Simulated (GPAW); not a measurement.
Runs of GPAW 26.7.0 on SrC2. Symmetry: I4/mmm, No. 139, tetragonal system. The conventional cell has a = 4.114 Å, b = 4.114 Å, c = 6.766 Å, α = 90.00°, β = 90.00°, γ = 90.00°. Around Sr (site symmetry 4/mmm) lie 10 C at 2.79 to 2.97 Å. C (site symmetry 4mm) has 1 C at 1.19 Å as nearest neighbours. 

```csv
task,level,potentials or basis,k mesh,cutoff (eV),smearing,maxiter,convergence,response ecut,response k mesh,response bands,gap on the mesh (eV),pressure (GPa),largest force (eV/Å)
single point,PBEsol,"PAW data sets generated in the run's folder for this functional, pw",7 × 7 × 7,600,fermi-dirac 0.05 eV,120,default,-,-,-,1.88,5.3,6.72
dielectric tensor,LDA,"the program's PAW data sets (release 1.2.1) made for this functional, pw",7 × 7 × 7,600,fermi-dirac 0.001 eV,150,-,80 eV,14 × 14 × 14,39,1.85,-,-
band structure,PBEsol,"PAW data sets generated in the run's folder for this functional, pw",7 × 7 × 7,800,fermi-dirac 0.05 eV,150,-,-,-,-,1.88,5.2,6.72
band structure,LDA,"the program's PAW data sets (release 1.2.1) made for this functional, pw",7 × 7 × 7,800,fermi-dirac 0.05 eV,150,-,-,-,-,1.85,(a),6.10
single point,LDA,"the program's PAW data sets (release 1.2.1) made for this functional, pw",7 × 7 × 7,600,fermi-dirac 0.05 eV,120,default,-,-,-,1.85,2.8,6.11
single point,PBEsol,"PAW data sets generated in the run's folder for this functional, pw",9 × 9 × 9,800,fermi-dirac 0.05 eV,150,-,-,-,-,(b),5.2,6.72
```

Alike in all rows: no spin polarisation; cell as given.

Problem. Estimate the missing entries.

Solution. (a) 2.7; (b) 1.86.

Caveats: an odd mesh through Γ misses points on the zone boundary, where band edges often lie (some runs); forces of over 1 eV/Å show positions far from the minimum, so gaps and moduli don't describe the material at rest (some runs); the cutoff is short for stress and forces, so pressures can be off by a GPa or more (some runs); the long-wavelength limit can be off by a per cent or two (some runs).

A k mesh can miss the band edges, and the runs leave out spin-orbit coupling on Sr.

Cost: 6 timed runs behind this (inputs of 3 atoms) needed 37 s to 13 min of wall time each (median 91 s), on one thread of various AMD EPYC, Arm Neoverse and Intel Xeon processors. Of these: LDA single point, 42 s; PBEsol single point (2 runs), 37 to 84 s each; LDA band structure, 98 s; PBEsol band structure, 1.7 min. This isn't a like-for-like benchmark. The hosts were shared, so the times are rough.
